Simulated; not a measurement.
Level of theory: DFT PBE, scalar-relativistic, plane waves, PAW. All cells share a 420 eV cutoff and Γ-centred k meshes spaced at most about 0.3 Å⁻¹ (about 0.25 or finer for metals, 2π included). No spin polarisation.

Each guess is relaxed in cell and atoms at zero pressure, on a coarse mesh first where it starts far from rest and then on a converged one. The steps can't lower the symmetry of the start, but it can rise. Energies are static (0 K, no zero-point motion).

This guess for Te3As2 isn't its lowest structure:

```
Te As
1.0
     4.72916    0.00000    0.00000
     0.00000    4.72916    0.00000
     0.00000    0.00000    8.05409
Te As
3 2
Direct
  0.00000 0.00000 0.00000
  0.50000 0.50000 0.75334
  0.50000 0.50000 0.24666
  0.00000 0.00000 0.50000
  0.50000 0.50000 0.50000
```

Problem. What does it relax into?

Solution. P4/mmm at 36.0 Å³/atom → P4/mmm at 27.4 Å³/atom. Conventional cell: a = 3.851 Å, c = 9.241 Å. Te on a site of symmetry 4/mmm has 8 Te at 3.25 Å and 4 Te at 3.85 Å; around Te on a site of symmetry 4mm lie 1 As at 2.85 Å and 4 Te at 3.25 Å; As on its first site has 4 As at 2.72 Å; around As on its second site lie 4 As at 2.72 Å and 2 Te at 2.85 Å.

```
CELL_PARAMETERS angstrom
3.85134 0.00000 0.00000
0.00000 3.85134 0.00000
0.00000 0.00000 9.24111
ATOMIC_POSITIONS crystal
Te 0.00000 0.00000 0.00000
Te 0.50000 0.50000 0.80814
Te 0.50000 0.50000 0.19186
As 0.00000 0.00000 0.50000
As 0.50000 0.50000 0.50000
```

Problem. How far does this end lie above the lowest form of Te3As2 relaxed in the same way, and what is that form?

Solution. It lies 0.39 eV/atom above the lowest of the 4 forms computed, a structure that the Crystallography Open Database (COD) lists. Space group C2/m (No. 12), monoclinic, a = 15.003 Å, b = 4.070 Å, c = 10.146 Å, β = 95.8°. Around Te on its first site lie 2 As at 2.77 Å and 1 As at 2.99 Å; around Te on its second site lie 1 As at 2.66 Å, 2 As at 2.98 Å and 2 As at 3.28 Å; Te on its third site has 3 As at 2.80–2.84 Å; As on its first site has 6 Te at 2.80–2.99 Å; 1 more site not described. That form has 30.8 Å³/atom and a gap of 0.47 eV on its mesh; the guess's end has none. Counting all near atoms (for each partner element, those within 1.25 times its shortest distance or 1.15 times the sum of covalent radii, where it is the nearest in units of that sum or under 1.3; a plus sign parts groups by distance over the sum of covalent radii; a slash parts the counts of unlike sites), the guess's end has Te 10/8+4, As 4/6 and the lowest form has Te 3/5, As 3+2/6.

Weakly bound directions are ill-defined at this level, which has no dispersion term (C2/m), and this can change margins and order among such cells. These runs have no spin–orbit coupling, which can matter for Te. Kohn–Sham gaps at this level usually fall short of measured ones. The missing spin–orbit coupling can work the other way here. Some types were kept out of the candidates beforehand, so the set may lack a known form.
